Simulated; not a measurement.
**EuMg2Sb2: levels along high-symmetry lines**

```
Eu Mg Sb
1.0
     4.69500    0.00000    0.00000
    -2.34750    4.06599    0.00000
     0.00000    0.00000    7.72400
Eu Mg Sb
1 2 2
Cartesian
  0.0000 0.0000 0.0000
  0.0000 2.7107 4.8723
  2.3475 1.3553 2.8517
  2.3475 1.3553 5.7706
  0.0000 2.7107 1.9534
```

Atoms are numbered in the order listed.

The cell is COD entry 7222675, as deposited and not checked against the literature; nothing was relaxed.

Semilocal functionals without a Hubbard term describe localised f shells poorly; where the shell is localised, the real material differs.

The magnetic state is the one reached from the start moments; no search over orders was made, so it needn't be the ground state.

No spin–orbit coupling, which matters for the heavy atoms here.

All numbers below come from an electronic-structure code, DFT, PBE, all-electron LAPW, scalar-relativistic.

Settings: a Γ-centred 7×7×4 k mesh, Fermi–Dirac smearing of 0.05 eV, basis error target 0.5 meV/atom, spin-polarised from start moments Eu1 7 μB, ending with a cell moment of 7.00 μB.

Points in fractions of the reciprocal vectors of this cell: Γ (0, 0, 0), M (0.5, 0, 0), K (0.333, 0.333, 0), A (0, 0, 0.5), L (0.5, 0, 0.5), H (0.333, 0.333, 0.5). The path joins them by straight lines in the order Γ–M–K–Γ–A–L–H–A–L; legs that retrace an earlier one aren't tabulated. Energies are in eV from the Fermi level.

(1) List the spin-up levels at H between -8 and 3 eV.

(2) List the spin-down levels at H between -8 and 3 eV.

(3) List the spin-down levels at M between -8 and 3 eV.

(4) What is the band gap?

## Answers

(1) -4.31 (×2), -3.38, -3.30, -2.10 (×2), -0.32 (×3), -0.31, -0.29 (×2), -0.27, 1.14 (×2), 2.30, 2.74.

(2) -4.24 (×2), -3.31, -3.14, -2.01 (×2), 1.40 (×2), 2.72, 2.85.

(3) -4.63, -3.91, -2.78, -2.46, -2.27, -1.88, 0.17, 2.00, 2.17.

(4) None at this level of theory (metallic, semimetallic, or a small gap that the functional closes).

Cost: the run behind this (5 atoms in its input) took 98 s (wall time) on 2 threads (processor not recorded). The program was a development build.
